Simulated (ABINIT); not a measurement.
## CaF2 in ABINIT: convergence with nband

Input of the first run (nband 13); the others differ in this setting and in those tied to it:

run.abi

```
pp_dirpath "./"
pseudos "Ca.upf, F.upf"

acell 3*1.0 Angstrom
rprim
     3.7495730000     0.0000000000     0.0000000000
     0.0000000000     3.7495730000     0.0000000000
     0.0000000000     0.0000000000     3.0228940000
ntypat 2
znucl 20 9
natom 3
typat 1 2 2
xred
    -0.0023300000     0.0067720000     0.5121790000
     0.4975010000    -0.0106470000     0.0099140000
     0.0119460000     0.5057260000     0.0002840000
chkprim 0
chksymtnons 0
tolsym 1.0e-6

ecut 42.0

kptopt 1
ngkpt 4 4 5
nshiftk 1
shiftk 0.0 0.0 0.0

ixc 11

nband 13
occopt 4
tsmear 0.00367493

nstep 100
tolvrs 1.0e-10

iomode 3
prtwf 0
prtden 0
prteig 0
prtebands 0
enunit 1
prtvol 2
```

Potentials or basis: PseudoDojo NC SR PBE v0.5 standard.

Launch:

```bash
$ abinit run.abi > log 2>&1
```

The cell isn't the ideal one: atoms moved at random, drawn with an rms of 0.05 Å.

The cell comes from a database or a generator and needn't be the stable form of this composition.

Hardware: 1 thread of AMD EPYC 9R45 96-Core Processor (Zen 5), with other jobs on the host.

| nband | energy less the tightest run (meV/atom) | SCF cycles | CPU time (s) | peak memory (GiB) |
| --- | --- | --- | --- | --- |
| 13 | 0.00 | 13 | 38 | 0.1 |
| 14 | 0.00 | 14 | 43 | 0.1 |
| 15 | 0.00 | 13 | 45 | 0.11 |
| 16 | 0.00 | 13 | 47 | 0.11 |
| 17 | 0.00 | 12 | 48 | 0.11 |
| 20 | 0.00 | 12 | 56 | 0.12 |
| 26 | 0.00 | 13 | 81 | 0.13 |

Against the tightest run, the energy stays within 1 meV/atom from 13 on. The tightest run that finished is the yardstick and may itself not be fully converged.
